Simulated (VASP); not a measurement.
# Cu₃N (measured structure): a PBE single-point calculation in VASP

INCAR

```
LCHARG = .FALSE.
ENCUT = 520
SIGMA = 0.02
EDIFF = 1E-7
NSW = 0
LWAVE = .FALSE.
NELM = 120
LASPH = .TRUE.
LREAL = .FALSE.
PREC = Accurate
ISIF = 2
GGA = PE
NBANDS = 27
IBRION = -1
ISMEAR = -1
```

KPOINTS

```
KPOINTS created by Atomic Simulation Environment
0
Gamma
6 6 6
0 0 0
```

KPOINTS_OPT

```
special points
6
Reciprocal
0.0000000000 0.0000000000 0.0000000000 1
0.0000000000 0.5000000000 0.0000000000 1
0.5000000000 0.5000000000 0.0000000000 1
0.5000000000 0.5000000000 0.5000000000 1
0.5000000000 0.5000000000 0.3000000000 1
0.0000000000 0.5000000000 0.5000000000 1
```

POSCAR

```
Cu N
 1.0000000000000000
     3.7893700816842903    0.0000000000000000   -0.0000000000000000
    -0.0000000000000000    3.7893700816842903    0.0000000000000000
     0.0000000000000000    0.0000000000000000    3.7893700816842903
 Cu  N
   3   1
Cartesian
  1.8946850408421452 -0.0000000000000000 -0.0000000000000000
  0.0000000000000000  1.8946850408421452 -0.0000000000000000
  0.0000000000000000  0.0000000000000000  1.8946850408421452
 -0.0000000000000000  0.0000000000000000 -0.0000000000000000
```

VASP ran with the recommended PBE PAW datasets (38 valence electrons in the cell).

Command

```
mpirun -np 1 vasp_std
```

OSZICAR

```
N       E                     dE             d eps       ncg     rms          rms(c)
DAV:   1     0.300767691422E+03    0.30077E+03   -0.17423E+04  1096   0.226E+03
DAV:   2     0.132745666095E+02   -0.28749E+03   -0.27416E+03  1089   0.372E+02
DAV:   3    -0.216572781099E+02   -0.34932E+02   -0.33408E+02  1422   0.158E+02
DAV:   4    -0.230285743574E+02   -0.13713E+01   -0.13580E+01  1466   0.343E+01
DAV:   5    -0.230443077243E+02   -0.15733E-01   -0.15729E-01  1434   0.364E+00    0.159E+01
DAV:   6    -0.207803073667E+02    0.22640E+01   -0.37870E+01  1428   0.134E+02    0.102E+01
DAV:   7    -0.183616324590E+02    0.24187E+01   -0.96417E+00  1318   0.754E+01    0.252E+00
DAV:   8    -0.183802872439E+02   -0.18655E-01   -0.64614E-01  1359   0.582E+00    0.145E+00
DAV:   9    -0.183558650381E+02    0.24422E-01   -0.36144E-02  1502   0.267E+00    0.297E-01
DAV:  10    -0.183548492255E+02    0.10158E-02   -0.89277E-03  1422   0.138E+00    0.134E-01
DAV:  11    -0.183547143333E+02    0.13489E-03   -0.20247E-03  1544   0.685E-01    0.726E-02
DAV:  12    -0.183546229589E+02    0.91374E-04   -0.53234E-04  1600   0.241E-01    0.164E-02
DAV:  13    -0.183546236792E+02   -0.72029E-06   -0.54215E-05  1399   0.673E-02    0.111E-02
DAV:  14    -0.183546236496E+02    0.29613E-07   -0.73507E-06  1407   0.259E-02    0.327E-03
DAV:  15    -0.183546236331E+02    0.16514E-07   -0.19096E-06  1503   0.243E-02    0.276E-03
DAV:  16    -0.183546236630E+02   -0.29889E-07   -0.15219E-07   778   0.776E-03
   1 F= -.18354624E+02 E0= -.18354549E+02  d E =-.148659E-03
       N       E                     dE             ncg
DAV:   1     0.295027388369E+04   -0.45507E+04      332
DAV:   2     0.132195099399E+04   -0.16283E+04      330
DAV:   3     0.114026033211E+04   -0.18169E+03      406
DAV:   4     0.113250592162E+04   -0.77544E+01      407
DAV:   5     0.113238334293E+04   -0.12258E+00      396
DAV:   6     0.113238095794E+04   -0.23850E-02      388
DAV:   7     0.113238085244E+04   -0.10550E-03      391
DAV:   8     0.113238084684E+04   -0.55984E-05      362
DAV:   9     0.113238084648E+04   -0.35866E-06      287
DAV:  10     0.113238084646E+04   -0.19731E-07      210
```

From OUTCAR

```
k-points           NKPTS =     20   k-points in BZ     NKDIM =     20   number of bands    NBANDS=     27

   NELECT =      38.0000    total number of electrons

   dimension x,y,z NGX =    28 NGY =   28 NGZ =   28
   dimension x,y,z NGXF=    56 NGYF=   56 NGZF=   56

  energy-cutoff  :      520.00
  volume of cell :       54.41
      direct lattice vectors                 reciprocal lattice vectors
     3.789370082  0.000000000  0.000000000     0.263896104  0.000000000  0.000000000
     0.000000000  3.789370082  0.000000000     0.000000000  0.263896104  0.000000000
     0.000000000  0.000000000  3.789370082     0.000000000  0.000000000  0.263896104

 k-points in reciprocal lattice and weights: KPOINTS created by Atomic Simulation Env
   0.00000000  0.00000000  0.00000000       0.005
   0.16666667  0.00000000  0.00000000       0.028
   0.33333333  0.00000000  0.00000000       0.028
   0.50000000  0.00000000  0.00000000       0.014
   0.16666667  0.16666667  0.00000000       0.056
   0.33333333  0.16666667  0.00000000       0.111
   0.50000000  0.16666667  0.00000000       0.056
   0.33333333  0.33333333  0.00000000       0.056
   ...

 E-fermi :   5.2108

 k-point     1 :       0.0000    0.0000    0.0000
  band No.  band energies     occupation
      1     -11.8650      2.00000
      2      -0.2318      2.00000
      3       0.2618      2.00000
      4       0.2618      2.00000
      5       0.2618      2.00000
      6       1.1722      2.00000
      7       1.1722      2.00000
      8       1.1722      2.00000
      9       1.5930      2.00000
     10       1.5930      2.00000
     11       2.5353      2.00000
     12       2.5353      2.00000
     13       2.7268      2.00000
     14       2.7268      2.00000
     15       2.7268      2.00000
     16       3.2713      2.00000
     17       3.2713      2.00000
     18       3.2713      2.00000
     19       3.3098      2.00000
     20       6.1930      0.00000
     21      10.5029      0.00000
     22      10.5029      0.00000
     23      11.7702      0.00000
     24      11.7702      0.00000
     25      11.7702      0.00000
     26      17.5045      0.00000
     27      17.5046      0.00000

 k-point     2 :       0.1667    0.0000    0.0000
  band No.  band energies     occupation
      1     -11.7641      2.00000
      2      -0.7895      2.00000
      3      -0.0056      2.00000
      4      -0.0056      2.00000
      5       0.1445      2.00000
      6       1.2007      2.00000
      7       1.4297      2.00000
      8       1.4297      2.00000
      9       1.6066      2.00000
     10       1.7098      2.00000
     11       2.5376      2.00000
     12       2.6971      2.00000
     13       2.7300      2.00000
     14       2.7300      2.00000
     15       2.8323      2.00000
     16       3.2400      2.00000
     17       3.2714      2.00000
     18       3.3528      2.00000
     19       3.3528      2.00000
     20       6.4829      0.00000
     21       9.4340      0.00000
     22      10.6743      0.00000
     23      11.9018      0.00000
     24      11.9018      0.00000
     25      13.0911      0.00000
     26      16.0853      0.00000
     27      16.4322      0.00000

 k-point     3 :       0.3333    0.0000    0.0000
  band No.  band energies     occupation
      1     -11.5473      2.00000
      2      -1.9844      2.00000
      3      -0.3430      2.00000
      4      -0.3430      2.00000
      5       0.6618      2.00000
      6       1.2616      2.00000
      7       1.5859      2.00000
      8       1.7119      2.00000
      9       1.7119      2.00000
     10       1.9977      2.00000
     11       2.5376      2.00000
     12       2.6338      2.00000
     13       2.7353      2.00000
     14       2.7353      2.00000
     15       2.7795      2.00000
     16       3.0527      2.00000
     17       3.2716      2.00000
     18       3.5657      2.00000
     19       3.5657      2.00000
     20       6.7927      0.00000
     21       8.6091      0.00000
     22      11.2269      0.00000
     23      12.2017      0.00000
     24      12.2017      0.00000
     25      13.9951      0.00000
     26      15.0494      0.00000
     27      15.0494      0.00000

 k-point     4 :       0.5000    0.0000    0.0000
  band No.  band energies     occupation
      1     -11.4299      2.00000
      2      -2.4874      2.00000
      3      -0.4719      2.00000
      4      -0.4719      2.00000
      5       1.1705      2.00000
      6       1.2942      2.00000
      7       1.4473      2.00000
      8       1.7978      2.00000
      9       1.7978      2.00000
     10       2.2087      2.00000
     11       2.5237      2.00000
     12       2.5310      2.00000
     13       2.6000      2.00000
     14       2.7369      2.00000
     15       2.7369      2.00000
     16       2.9071      2.00000
     17       3.2717      2.00000
     18       3.6958      2.00000
     19       3.6958      2.00000
     20       6.7644      0.00000
     21       8.4921      0.00000
     22      12.0380      0.00000
     23      12.3878      0.00000
     24      12.3878      0.00000
     25      12.6034      0.00000
     26      14.4676      0.00000
     27      14.4676      0.00000

 k-point     5 :       0.1667    0.1667    0.0000
  band No.  band energies     occupation
      1     -11.6629      2.00000
      2      -0.9073      2.00000
      3      -0.8102      2.00000
      4      -0.2109      2.00000
      5       0.3735      2.00000
      6       1.3325      2.00000
      7       1.5315      2.00000
      8       1.5495      2.00000
      9       1.6704      2.00000
     10       1.7690      2.00000
     11       2.6178      2.00000
     12       2.6379      2.00000
     13       2.6815      2.00000
     14       2.7764      2.00000
     15       2.8136      2.00000
     16       3.1715      2.00000
     17       3.1766      2.00000
     18       3.5296      2.00000
     19       3.6201      2.00000
     20       6.8002      0.00000
     21       9.5248      0.00000
     22       9.6374      0.00000
     23      12.0424      0.00000
     24      12.2657      0.00000
     25      14.3015      0.00000
     26      14.3255      0.00000
     27      15.7944      0.00000

 k-point     6 :       0.3333    0.1667    0.0000
  band No.  band energies     occupation
      1     -11.4449      2.00000
      2      -2.0236      2.00000
      3      -1.0240      2.00000
      4      -0.5045      2.00000
      5       0.8601      2.00000
      6       1.4445      2.00000
      7       1.6786      2.00000
      8       1.7498      2.00000
      9       1.7812      2.00000
     10       2.0266      2.00000
     11       2.4849      2.00000
     12       2.5158      2.00000
     13       2.6429      2.00000
     14       2.8140      2.00000
     15       2.8717      2.00000
     16       3.0131      2.00000
     17       3.1069      2.00000
     18       3.7945      2.00000
     19       3.8169      2.00000
     20       7.2454      0.00000
     21       8.4016      0.00000
     22      10.0446      0.00000
     23      12.2832      0.00000
     24      12.3700      0.00000
     25      13.5812      0.00000
     26      14.7108      0.00000
     27      16.0052      0.00000

 k-point     7 :       0.5000    0.1667    0.0000
  band No.  band energies     occupation
      1     -11.3269      2.00000
      2      -2.5153      2.00000
      3      -1.1027      2.00000
      4      -0.6218      2.00000
      5       1.3422      2.00000
      6       1.4891      2.00000
      7       1.5513      2.00000
      8       1.8324      2.00000
      9       1.8798      2.00000
     10       2.2228      2.00000
     11       2.3552      2.00000
     12       2.4675      2.00000
     13       2.5802      2.00000
     14       2.8303      2.00000
     15       2.8495      2.00000
     16       2.8908      2.00000
     17       3.0828      2.00000
     18       3.8503      2.00000
     19       3.9317      2.00000
     20       7.3368      0.00000
     21       8.0724      0.00000
     22      10.4167      0.00000
     23      11.5625      0.00000
     24      12.5824      0.00000
     25      14.1946      0.00000
     26      14.7397      0.00000
     27      14.9103      0.00000

 ...

  Total        1.5178444      1.5178444      1.5178444      0.0000000     -0.0000000     -0.0000000
  in kB       44.6927195     44.6927195     44.6927195      0.0000000     -0.0000000     -0.0000000
  external PRESSURE =      44.6927195 kB  Pullay stress =       0.0000000 kB

 POSITION                                       TOTAL-FORCE (eV/Angst)
 -----------------------------------------------------------------------------------
      1.89469      0.00000      0.00000         0.000000      0.000000      0.000000
      0.00000      1.89469      0.00000         0.000000      0.000000      0.000000
      0.00000      0.00000      1.89469         0.000000      0.000000      0.000000
      0.00000      0.00000      0.00000         0.000000      0.000000      0.000000
 -----------------------------------------------------------------------------------
    total drift:                               -0.000000      0.000000     -0.000000

  FREE ENERGIE OF THE ION-ELECTRON SYSTEM (eV)
  ---------------------------------------------------
  free  energy   TOTEN  =       -18.3546236630 eV

  energy  without entropy=      -18.3544750044  energy(sigma->0) =      -18.35454933
```

```yaml
gap_between_bands_v_and_c: 0.14 eV
least_direct_gap: 0.68 eV
pressure: 4.5 GPa
```

Band v is the last that the valence electrons fill when counted band by band, and c is the next.

The run took about 25 s on one core of a shared host (Intel Xeon Platinum 8488C) and held 0.18 GiB at most.
